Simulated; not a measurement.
# Two-dimensional strain map in CaF₂

Level of theory: DFT PBEsol, scalar-relativistic, plane waves, PAW. Settings: plane waves to 420 eV, k-mesh 8×8×8 (Γ-centred), Gaussian smearing 0.05 eV. No spin polarisation. Energies are free energies at this smearing, counted from the undisturbed cell; pressure is positive in compression.

Reference structure (as given, not relaxed at this level; it stands at -1.9 GPa):

```yaml
crystal:
  lattice:
    - [0.00000, 2.73125, 2.73125]
    - [2.73125, 0.00000, 2.73125]
    - [2.73125, 2.73125, 0.00000]
  atoms:
    - { symbol: Ca, position: [0.00000, 0.00000, 0.00000] }
    - { symbol: F, position: [0.25000, 0.25000, 0.25000] }
    - { symbol: F, position: [0.75000, 0.75000, 0.75000] }
```

The cell is strained by p along both x and y and by q along z, fractional coordinates fixed. Points are written (p, q).

Energy above the undisturbed cell in meV/atom (a dash: not computed):

| p \ q | -0.080 | -0.040 | 0.000 | 0.040 | 0.080 |
| --- | --- | --- | --- | --- | --- |
| -0.080 | 222.4 | 146.8 | 104.8 | 91.6 | 103.4 |
| -0.040 | 85.6 | – | 16.6 | – | ? |
| 0.000 | 35.1 | 4.8 | 0.0 | ? | ? |
| 0.040 | 49.4 | – | ? | – | 101.1 |
| 0.080 | 111.9 | – | 113.9 | – | 185.2 |

**Question.** Fill in the withheld energies.

**Answer.** (-0.040, 0.080): 46.4; (0.000, 0.040): 16.5; (0.000, 0.080): 50.9; (0.040, 0.000): 37.1.

Timing: 19 of the runs behind this (PBEsol single point; inputs of 3 atoms) needed 0.84 to 2.6 s of wall time each (median 1.5 s), on one thread (processor not recorded). Launch command: `dft run input.yaml --threads 1 --pin off --max-ram 1228MiB --backend cpu --events-out ev --progress --plain --runs-dir out`. The program was a development build.
